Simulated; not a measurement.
Crystal: PtS.

```
Pt S
1.0
     3.49446    0.00000    0.00000
     0.00000    3.49446    0.00000
     0.00000    0.00000    6.11629
Pt S
2 2
Direct
  0.00000 0.50000 0.00000
  0.50000 0.00000 0.50000
  0.00000 0.00000 0.25000
  0.00000 0.00000 0.75000
```

The cell comes from a database or a generator and needn't be the stable form of this composition.

Base run:

- Program: an electronic-structure code
- Functional: PBEsol
- Potentials or basis: all-electron LAPW, scalar-relativistic
- Cutoff: 281 eV
- Density cutoff: 1124 eV
- Basis error allowed: 0.002 eV/atom
- k mesh: 8 × 8 × 5
- Occupations: fermi-dirac, width 0.05 eV
- Spin: no spin polarisation

Its results: band gap on the k mesh 0.45 eV, direct; pressure -3.0 GPa.

The run is repeated on the same cell with these changes: functional from PBEsol to LDA. What comes out?

Band gap on the k mesh 0.41 eV, direct; pressure -5.9 GPa.

LDA binds more tightly than PBEsol, so the same cell stands under less pressure.

Caveats: spin-orbit coupling is left out, which moves the levels of the heavy elements.

Not every run made on this cell is shown here.

Wall-clock times with 4 atoms in the input: LDA band structure, 40 s; PBEsol band structure, 41 s. They ran on 2 threads of Arm Neoverse V2. The times give a sense of scale, and aren't a controlled comparison. The hosts were shared with other jobs. The program was a development build.
